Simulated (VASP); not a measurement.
# Li2Se (Fm-3m) in VASP: reference runs, part 2 of 2

VASP 6.6.1. The steps go on from the part before.

**4. Equation of state, PBE, 16.96 Å³/atom (volume scaled by 0.94)**

Input file INCAR:

```
SYSTEM = Li2Se
ALGO = Normal
EDIFF = 1E-7
ENCUT = 520
GGA = PE
ISIF = 2
ISMEAR = -1
LASPH = .TRUE.
LCHARG = .FALSE.
LREAL = .FALSE.
LWAVE = .FALSE.
NBANDS = 13
NELM = 60
PREC = Accurate
SIGMA = 0.05
```

Input file KPOINTS:

```
k-points
0
G
  8 8 8
  0 0 0
```

Input file POSCAR:

```
Li2Se
1.0
    0.0000000000      2.9412072914      2.9412072914
    2.9412072914      0.0000000000      2.9412072914
    2.9412072914      2.9412072914      0.0000000000
Se Li
1 2
Direct
    0.0000000000      0.0000000000      0.0000000000
    0.7500000000      0.7500000000      0.7500000000
    0.2500000000      0.2500000000      0.2500000000
```

Run with:

```
> cat potpaw_PBE.64/Se/POTCAR potpaw_PBE.64/Li_sv/POTCAR > POTCAR
> mpirun -np 1 vasp_std > vasp.out
```

Run time: 18 s. Hardware: 1 thread of Intel Xeon Platinum 8488C (Sapphire Rapids), shared host; peak memory 0.17 GiB.

Results (log left out):

```yaml
Free_energy: -11.1086 eV
Band_gap_on_the_k_mesh: 2.92 eV, indirect (least direct gap 3.66 eV)
```

Caveat: the cutoff is under 1.25 times the usual one of these potentials, so pressure, stress and relaxed cells hold a basis-set (Pulay) error.

**5. Equation of state, PBE, 17.32 Å³/atom (volume scaled by 0.96)**

Input file INCAR:

```
PREC = Accurate
ENCUT = 520
EDIFF = 1E-7
ISMEAR = -1
SIGMA = 0.05
LREAL = F
LASPH = T
NELM = 60
ALGO = Normal
ISIF = 2
LWAVE = F
LCHARG = F
GGA = PE
NBANDS = 13
```

Input file KPOINTS:

```
regular mesh
0
Gamma
  8 8 8
```

Input file POSCAR:

```
Li2Se
1.0
    0.0000000000      2.9619207013      2.9619207013
    2.9619207013      0.0000000000      2.9619207013
    2.9619207013      2.9619207013      0.0000000000
Se Li
1 2
Direct
    0.0000000000      0.0000000000      0.0000000000
    0.7500000000      0.7500000000      0.7500000000
    0.2500000000      0.2500000000      0.2500000000
```

Run with:

```
> cat potpaw_PBE.64/Se/POTCAR potpaw_PBE.64/Li_sv/POTCAR > POTCAR
> mpirun -np 1 vasp_std > vasp.out
```

It took 17 s on 1 thread of Intel Xeon Platinum 8488C (Sapphire Rapids), shared host; peak memory 0.17 GiB.

Results (log left out):

* Free energy: -11.1222 eV
* Band gap on the k mesh: 2.94 eV, indirect (least direct gap 3.56 eV)

Caveat: the cutoff is under 1.25 times the usual one of these potentials, so pressure, stress and relaxed cells hold a basis-set (Pulay) error.

**6. Equation of state, PBE, 17.68 Å³/atom (volume scaled by 0.98)**

Input file INCAR:

```
PREC     = Accurate       # precision mode
ENCUT    = 520            # plane-wave cutoff, eV
EDIFF    = 1E-7           # SCF threshold, eV
ISMEAR   = -1             # smearing method
SIGMA    = 0.05           # smearing width, eV
LREAL    = False          # projectors in reciprocal space
LASPH    = True           # aspherical terms in the spheres
NELM     = 80             # most SCF steps
ALGO     = Normal         # electronic algorithm
ISIF     = 2              # what is computed and relaxed
LWAVE    = False          # write WAVECAR
LCHARG   = False          # write CHGCAR
GGA      = PE             # functional
NBANDS   = 13             # bands
```

KPOINTS is that of step 5.

Input file POSCAR:

```
Li2Se
1.0
    0.0000000000      2.9823483861      2.9823483861
    2.9823483861      0.0000000000      2.9823483861
    2.9823483861      2.9823483861      0.0000000000
Se Li
1 2
Direct
    0.0000000000      0.0000000000      0.0000000000
    0.7500000000      0.7500000000      0.7500000000
    0.2500000000      0.2500000000      0.2500000000
```

Potentials or basis: VASP PAW PBE potentials, release 64 (Se, Li_sv).

Run with:

```
> cat potpaw_PBE.64/Se/POTCAR potpaw_PBE.64/Li_sv/POTCAR > POTCAR
> mpirun -np 1 vasp_std > vasp.out
```

Run time: 21 s. Hardware: 1 thread of Intel Xeon Platinum 8488C (Sapphire Rapids), shared host; peak memory 0.17 GiB.

It converged, with:

- Free energy: -11.1301 eV
- Band gap on the k mesh: 2.96 eV, indirect (least direct gap 3.47 eV)

Caveat: the cutoff is under 1.25 times the usual one of these potentials, so pressure, stress and relaxed cells hold a basis-set (Pulay) error.

**7. Equation of state, PBE, 18.41 Å³/atom (volume scaled by 1.02)**

Input file INCAR:

```
SYSTEM = Li2Se
ALGO     = Normal         ! electronic algorithm
EDIFF    = 1E-7           ! SCF threshold, eV
ENCUT    = 520            ! plane-wave cutoff, eV
GGA      = PE             ! functional
ISIF     = 2              ! what is computed and relaxed
ISMEAR   = -1             ! smearing method
LASPH    = .TRUE.         ! aspherical terms in the spheres
LCHARG   = .FALSE.        ! write CHGCAR
LREAL    = .FALSE.        ! projectors in reciprocal space
LWAVE    = .FALSE.        ! write WAVECAR
NBANDS   = 13             ! bands
NELM     = 100            ! most SCF steps
PREC     = Accurate       ! precision mode
SIGMA    = 0.05           ! smearing width, eV
```

Input file KPOINTS:

```
k-points
0
G
  8 8 8
  0 0 0
```

Input file POSCAR:

```
Li2Se
1.0
    0.0000000000      3.0223846855      3.0223846855
    3.0223846855      0.0000000000      3.0223846855
    3.0223846855      3.0223846855      0.0000000000
Se Li
1 2
Direct
    0.0000000000      0.0000000000      0.0000000000
    0.7500000000      0.7500000000      0.7500000000
    0.2500000000      0.2500000000      0.2500000000
```

Run with:

```
> cat potpaw_PBE.64/Se/POTCAR potpaw_PBE.64/Li_sv/POTCAR > POTCAR
> mpirun -np 1 vasp_std > vasp.out
```

Run time: 19 s. Hardware: 1 thread of Intel Xeon Platinum 8488C (Sapphire Rapids), shared host; peak memory 0.17 GiB.

Results (log left out):

```yaml
Free_energy: -11.1313 eV
Band_gap_on_the_k_mesh: 2.99 eV, indirect (least direct gap 3.31 eV)
```

Caveat: the cutoff is under 1.25 times the usual one of these potentials, so pressure, stress and relaxed cells hold a basis-set (Pulay) error.

**8. Equation of state, PBE, 18.77 Å³/atom (volume scaled by 1.04)**

Input file INCAR:

```
PREC = Accurate
ENCUT = 520
EDIFF = 1E-7
ISMEAR = -1
SIGMA = 0.05
LREAL = F
LASPH = T
NELM = 80
ALGO = Normal
ISIF = 2
LWAVE = F
LCHARG = F
GGA = PE
NBANDS = 13
```

Input file KPOINTS:

```
Automatic mesh
0
Gamma
  8 8 8
```

Input file POSCAR:

```
Li2Se
1.0
    0.0000000000      3.0420111100      3.0420111100
    3.0420111100      0.0000000000      3.0420111100
    3.0420111100      3.0420111100      0.0000000000
Se Li
1 2
Direct
    0.0000000000      0.0000000000      0.0000000000
    0.7500000000      0.7500000000      0.7500000000
    0.2500000000      0.2500000000      0.2500000000
```

Run with:

```
> cat potpaw_PBE.64/Se/POTCAR potpaw_PBE.64/Li_sv/POTCAR > POTCAR
> mpirun -np 1 vasp_std > vasp.out
```

It took 20 s on 1 thread of Intel Xeon Platinum 8488C (Sapphire Rapids), shared host; peak memory 0.17 GiB.

Results (log left out):

```yaml
Free_energy: -11.1254 eV
Band_gap_on_the_k_mesh: 3.00 eV, indirect (least direct gap 3.23 eV)
```

Caveat: the cutoff is under 1.25 times the usual one of these potentials, so pressure, stress and relaxed cells hold a basis-set (Pulay) error.

**9. Equation of state, PBE, 19.13 Å³/atom (volume scaled by 1.06)**

Input file INCAR:

```
PREC = Accurate ; ENCUT = 520
EDIFF = 1E-7 ; ISMEAR = -1
SIGMA = 0.05 ; LREAL = False
LASPH = True ; NELM = 100
ALGO = Normal ; ISIF = 2
LWAVE = False ; LCHARG = False
GGA = PE ; NBANDS = 13
```

Input file KPOINTS:

```
regular mesh
0
Gamma
  8 8 8
```

Input file POSCAR:

```
Li2Se
1.0
    0.0000000000      3.0613874993      3.0613874993
    3.0613874993      0.0000000000      3.0613874993
    3.0613874993      3.0613874993      0.0000000000
Se Li
1 2
Direct
    0.0000000000      0.0000000000      0.0000000000
    0.7500000000      0.7500000000      0.7500000000
    0.2500000000      0.2500000000      0.2500000000
```

Potentials or basis: VASP PAW PBE potentials, release 64 (Se, Li_sv).

Run with:

```
> cat potpaw_PBE.64/Se/POTCAR potpaw_PBE.64/Li_sv/POTCAR > POTCAR
> mpirun -np 1 vasp_std > vasp.out
```

Wall time 19 s (1 thread of Intel Xeon Platinum 8488C (Sapphire Rapids), shared host); peak memory 0.17 GiB.

The run converged. Its results:

```yaml
Free_energy: -11.1158 eV
Band_gap_on_the_k_mesh: 3.01 eV, indirect (least direct gap 3.15 eV)
```

Caveat: the cutoff is under 1.25 times the usual one of these potentials, so pressure, stress and relaxed cells hold a basis-set (Pulay) error.

**10. Equation of state, PBE**

This step only gathers the single runs of the series.

What came out:

- Equilibrium volume: 18.09 Å³/atom
- Bulk modulus: 34 GPa
- Pressure derivative of the bulk modulus: 3.9

Energy against volume, from the lowest point:
```csv
volume (Å³/atom),energy (meV/atom)
16.962,8.15
17.323,3.62
17.684,0.97
18.045,0.00
18.406,0.56
18.767,2.53
19.128,5.74
```

Caveat: the cutoff is under 1.25 times the usual one of these potentials, so pressure, stress and relaxed cells hold a basis-set (Pulay) error.

**11. Overview**

```tsv
task	cell	gap on the mesh (eV)
single point	as given	2.97
single point	atoms moved at random, drawn with an rms of 0.05 Å	2.93
equation of state	as given	-
```

Alike in all rows: level PBE; potentials or basis VASP PAW PBE potentials, release 64 (Se, Li_sv); no spin polarisation; k mesh 8 × 8 × 8; cutoff (eV) 520; smearing fermi-dirac 0.05 eV.

Caveats: the cutoff is under 1.25 times the usual one of these potentials, so pressure, stress and relaxed cells hold a basis-set (Pulay) error.

Absolute energies hang on the potentials; compare differences alone.
